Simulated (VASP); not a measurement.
# HfB (Fm-3m) in VASP: further runs, part 2 of 2

VASP 6.6.1. The steps go on from the part before.

### Step 4. Single point, PBEsol

The input, INCAR:

```
SYSTEM = HfB
PREC     = Accurate       ! precision mode
ENCUT    = 520            ! plane-wave cutoff, eV
EDIFF    = 1E-7           ! SCF threshold, eV
ISMEAR   = -1             ! smearing method
SIGMA    = 0.05           ! smearing width, eV
LREAL    = .False.        ! projectors in reciprocal space
LASPH    = .True.         ! aspherical terms in the spheres
NELM     = 80             ! most SCF steps
ALGO     = Normal         ! electronic algorithm
ISIF     = 2              ! what is computed and relaxed
LWAVE    = .False.        ! write WAVECAR
LCHARG   = .True.         ! write CHGCAR
GGA      = PS             ! functional
LELF     = .True.         ! ELF
LVHAR    = .True.       
NBANDS   = 14             ! bands
```

The input, KPOINTS:

```
regular mesh
0
Gamma
  10 10 10
  0 0 0
```

The input, POSCAR:

```
HfB
1.0
    0.0000000000      2.3100000000      2.3100000000
    2.3100000000      0.0000000000      2.3100000000
    2.3100000000      2.3100000000      0.0000000000
Hf B
1 1
Direct
    0.5000000000      0.5000000000      0.5000000000
    0.0000000000      0.0000000000      0.0000000000
```

Potentials or basis: VASP PAW PBE potentials, release 64 (Hf_pv, B).

On the command line:

```bash
$ cat potpaw_PBE.64/Hf_pv/POTCAR potpaw_PBE.64/B/POTCAR > POTCAR
$ mpirun -np 1 vasp_std > vasp.out
```

OUTCAR:

```text
SYSTEM = HfB
   PREC = Accurate
   ENCUT = 520
   EDIFF = 1E-7
   ISMEAR = -1
   LREAL = .False.
   LASPH = .True.
   NELM = 80
   ISIF = 2
   GGA = PS

 ion  position               nearest neighbor table
   1  0.500  0.500  0.500-   2 2.31   2 2.31   2 2.31   2 2.31   2 2.31   2 2.31
   2  0.000  0.000  0.000-   1 2.31   1 2.31   1 2.31   1 2.31   1 2.31   1 2.31

  LATTYP: Found a face centered cubic cell.
 ALAT       =     4.6200000000

  Lattice vectors:

 A1 = (   0.0000000000,   2.3100000000,   2.3100000000)
 A2 = (   2.3100000000,   0.0000000000,   2.3100000000)
 A3 = (   2.3100000000,   2.3100000000,   0.0000000000)

Analysis of symmetry for initial positions (statically):
=====================================================================
 Subroutine PRICEL returns:
 Original cell was already a primitive cell.

 Routine SETGRP: Setting up the symmetry group for a
 face centered cubic supercell.

 Subroutine GETGRP returns: Found 48 space group operations
 (whereof 48 operations were pure point group operations)
 out of a pool of 48 trial point group operations.

The static configuration has the point symmetry O_h .

[... 174 lines left out ...]
      6       7.1509      0.00000
      7       7.1509      0.00000
      8       8.9877      0.00000
      9       8.9877      0.00000
     10       8.9877      0.00000
     11       9.1957      0.00000
     12       9.1957      0.00000
     13      16.6531      0.00000
     14      18.0352      0.00000
[... 377 lines left out ...]
      1     -23.7992      2.00000
      2     -23.4724      2.00000
      3     -23.4493      2.00000
      4      -1.5986      2.00000
      5       2.8427      2.00000
      6       4.1833      2.00000
      7       6.3571      0.00000
      8       7.1706      0.00000
      9      11.3328      0.00000
     10      12.9614      0.00000
     11      13.2451      0.00000
     12      17.4612      0.00000
     13      17.8998      0.00000
     14      20.2232      0.00000

 [... further k-points ...]

------------------------ aborting loop because EDIFF is reached ----------------------------------------

  FORCE on cell =-STRESS in cart. coord.  units (eV):
  Direction    XX          YY          ZZ          XY          YZ          ZX
  --------------------------------------------------------------------------------------
  -------------------------------------------------------------------------------------
  Total        3.7431165      3.7431165      3.7431165     -0.0000000      0.0000000     -0.0000000
  in kB      243.2640809    243.2640809    243.2640809     -0.0000000      0.0000000     -0.0000000
  external PRESSURE =     243.2640809 kB  Pullay stress =       0.0000000 kB

 VOLUME and BASIS-vectors are now :
 -----------------------------------------------------------------------------
  energy-cutoff  :      520.00
  volume of cell :       24.65
      direct lattice vectors                 reciprocal lattice vectors
     0.000000000  2.310000000  2.310000000    -0.216450216  0.216450216  0.216450216
     2.310000000  0.000000000  2.310000000     0.216450216 -0.216450216  0.216450216
     2.310000000  2.310000000  0.000000000     0.216450216  0.216450216 -0.216450216

 POSITION                                       TOTAL-FORCE (eV/Angst)
 -----------------------------------------------------------------------------------
      2.31000      2.31000      2.31000         0.000000      0.000000     -0.000000
      0.00000      0.00000      0.00000        -0.000000     -0.000000      0.000000
 -----------------------------------------------------------------------------------
    total drift:                               -0.000000     -0.000000      0.000000

  FREE ENERGIE OF THE ION-ELECTRON SYSTEM (eV)
  ---------------------------------------------------
  free  energy   TOTEN  =       -18.2059260168 eV

  energy  without entropy=      -18.1952730757  energy(sigma->0) =      -18.20059955
```

Run time: 14 s. Hardware: 1 thread of Intel Xeon Platinum 8375C at 2.90GHz (Ice Lake), shared host; peak memory 0.14 GiB.

What came out:

```
Free energy            : -18.2059 eV
Pressure               : 24.3 GPa
Band gap on the k mesh : none (metal or under the smearing width)
```

Levels at points of the mesh, in eV from the Fermi level:
| k point | band 5 | band 6 | band 7 | band 8 | band 9 | band 10 |
| --- | --- | --- | --- | --- | --- | --- |
| (0.00, 0.00, 0.00) | 2.18 | 2.18 | 2.18 | 4.01 | 4.01 | 4.01 |
| (0.50, 0.00, 0.00) | -3.97 | -1.36 | -1.36 | 6.53 | 6.53 | 7.59 |
| (0.50, 0.50, 0.00) | -1.12 | -0.87 | 2.42 | 2.42 | 6.26 | 7.91 |

Caveat: so large a pressure means that the cell lies far from this level's equilibrium, or that cutoff or potentials fall short; the potentials were made for another functional, which shifts forces and pressure. Spin-orbit coupling is left out, which matters for the levels of Hf.

### Step 5. Single point, PBEsol (atoms moved at random, drawn with an rms of 0.05 Å)

INCAR is that of step 4.

KPOINTS is that of step 4.

The input, POSCAR:

```
HfB
1.0
    0.0000000000      2.3100000000      2.3100000000
    2.3100000000      0.0000000000      2.3100000000
    2.3100000000      2.3100000000      0.0000000000
Hf B
1 1
Direct
    0.4967940000      0.5114140000      0.5084570000
   -0.0096450000     -0.0053920000     -0.0071830000
```

Potentials or basis: VASP PAW PBE potentials, release 64 (Hf_pv, B).

On the command line:

```bash
$ cat potpaw_PBE.64/Hf_pv/POTCAR potpaw_PBE.64/B/POTCAR > POTCAR
$ mpirun -np 1 vasp_std > vasp.out
```

OUTCAR:

```text
SYSTEM = HfB
   PREC = Accurate
   ENCUT = 520
   EDIFF = 1E-7
   ISMEAR = -1
   LREAL = .False.
   LASPH = .True.
   NELM = 80
   ISIF = 2
   GGA = PS

 ion  position               nearest neighbor table
   1  0.497  0.511  0.508-   2 2.24   2 2.26   2 2.26   2 2.36   2 2.37   2 2.39
   2  0.990  0.995  0.993-   1 2.24   1 2.26   1 2.26   1 2.36   1 2.37   1 2.39

  LATTYP: Found a face centered cubic cell.
 ALAT       =     4.6200000000

  Lattice vectors:

[... 593 lines left out ...]
 [... further k-points ...]

------------------------ aborting loop because EDIFF is reached ----------------------------------------

  FORCE on cell =-STRESS in cart. coord.  units (eV):
  Direction    XX          YY          ZZ          XY          YZ          ZX
  --------------------------------------------------------------------------------------
  -------------------------------------------------------------------------------------
  Total        3.9550053      3.8143644      3.8274765     -0.0807509     -0.0569983     -0.0851764
  in kB      257.0346750    247.8944649    248.7466157     -5.2479754     -3.7043047     -5.5355898
  external PRESSURE =     251.2252518 kB  Pullay stress =       0.0000000 kB

 VOLUME and BASIS-vectors are now :
 -----------------------------------------------------------------------------
  energy-cutoff  :      520.00
  volume of cell :       24.65
      direct lattice vectors                 reciprocal lattice vectors
     0.000000000  2.310000000  2.310000000    -0.216450216  0.216450216  0.216450216
     2.310000000  0.000000000  2.310000000     0.216450216 -0.216450216  0.216450216
     2.310000000  2.310000000  0.000000000     0.216450216  0.216450216 -0.216450216

 POSITION                                       TOTAL-FORCE (eV/Angst)
 -----------------------------------------------------------------------------------
      2.35590      2.32213      2.32896        -0.833670     -0.561807     -0.591943
      4.59095      4.58113      4.58526         0.833670      0.561807      0.591943
 -----------------------------------------------------------------------------------
    total drift:                               -0.000034     -0.000061     -0.000042

  FREE ENERGIE OF THE ION-ELECTRON SYSTEM (eV)
  ---------------------------------------------------
  free  energy   TOTEN  =       -18.1454128749 eV

  energy  without entropy=      -18.1365294730  energy(sigma->0) =      -18.14097117
```

OSZICAR:

```text
N       E                     dE             d eps       ncg     rms          rms(c)
DAV:   1     0.212753182183E+02    0.21275E+02   -0.69273E+03 14184   0.868E+02
DAV:   2    -0.186887518621E+02   -0.39964E+02   -0.37975E+02 17752   0.194E+02
DAV:   3    -0.196753730703E+02   -0.98662E+00   -0.98230E+00 18018   0.210E+01
DAV:   4    -0.196786030109E+02   -0.32299E-02   -0.32298E-02 16102   0.150E+00
DAV:   5    -0.196786189719E+02   -0.15961E-04   -0.15961E-04 18278   0.949E-02    0.671E+01
DAV:   6    -0.182174602301E+02    0.14612E+01   -0.23124E+00 17814   0.939E+00    0.420E+01
DAV:   7    -0.181773255435E+02    0.40135E-01   -0.76962E-01 19278   0.546E+00    0.886E+00
DAV:   8    -0.181453479012E+02    0.31978E-01   -0.95950E-02 15270   0.189E+00    0.101E+00
DAV:   9    -0.181454523657E+02   -0.10446E-03   -0.59143E-03 18756   0.533E-01    0.122E-01
DAV:  10    -0.181454154479E+02    0.36918E-04   -0.22524E-04 15294   0.979E-02    0.550E-02
DAV:  11    -0.181454129111E+02    0.25368E-05   -0.17198E-05 17610   0.281E-02    0.972E-03
DAV:  12    -0.181454128749E+02    0.36277E-07   -0.43931E-07 17958   0.567E-03
   1 F= -.18145413E+02 E0= -.18140971E+02  d E =-.888340E-02
```

stdout:

```text
POSCAR found type information on POSCAR HfB
 POSCAR found :  2 types and       2 ions
 scaLAPACK will be used
 -----------------------------------------------------------------------------
|                                                                             |
|                                                                             |
|     You enforced a specific xc type in the INCAR file but a different       |
|     I HOPE YOU KNOW WHAT YOU ARE DOING!                                     |
|                                                                             |
 -----------------------------------------------------------------------------

 LDA part: xc-table for (Slater+PW92), standard interpolation
 POSCAR, INCAR and KPOINTS ok, starting setup
 FFT: planning ... GRIDC
 FFT: planning ... GRID_SOFT
 FFT: planning ... GRID
 WAVECAR not read
 entering main loop
```

Wall time 2.2 min (1 thread of Intel Xeon Platinum 8375C at 2.90GHz (Ice Lake), shared host); peak memory 0.29 GiB.

What came out:

```yaml
Free_energy: -18.1454 eV
Pressure: 25.1 GPa
Largest_force: 1.167 eV/Å
Band_gap_on_the_k_mesh: none (metal or under the smearing width)
```

Forces in eV/Å, atoms in the order of the input:
```
Hf  -0.834 -0.562 -0.592
B    0.834  0.562  0.592
```

Stress tensor (GPa, compression positive):
```
25.70 -0.52 -0.55
-0.52 24.79 -0.37
-0.55 -0.37 24.87
```

Caveat: the PAW data sets were made with another functional, which shifts forces and pressure a little.

### Step 6. Overview

| level | cell | ladder | gap on the mesh (eV) | pressure (GPa) | largest force (eV/Å) |
| --- | --- | --- | --- | --- | --- |
| PBE | as given | - | none | 30.5 | - |
| PBE | atoms moved at random, drawn with an rms of 0.05 Å | - | none | 31.3 | 1.17 |
| PBEsol | as given | free | none | 24.3 | - |
| PBEsol | atoms moved at random, drawn with an rms of 0.05 Å | free | none | 25.1 | 1.17 |

Alike in all rows: task single point; potentials or basis VASP PAW PBE potentials, release 64 (Hf_pv, B); no spin polarisation; k mesh 10 × 10 × 10; cutoff (eV) 520; smearing fermi-dirac 0.05 eV.

Caveats: the pressure on the cell as given is tens of GPa (some runs); so large a pressure means that the cell lies far from this level's equilibrium, or that cutoff or potentials fall short (some runs); the potentials were made for another functional, which shifts forces and pressure (some runs); the PAW data sets were made with another functional, which shifts forces and pressure a little (some runs).

Absolute energies hang on the potentials; compare differences alone.
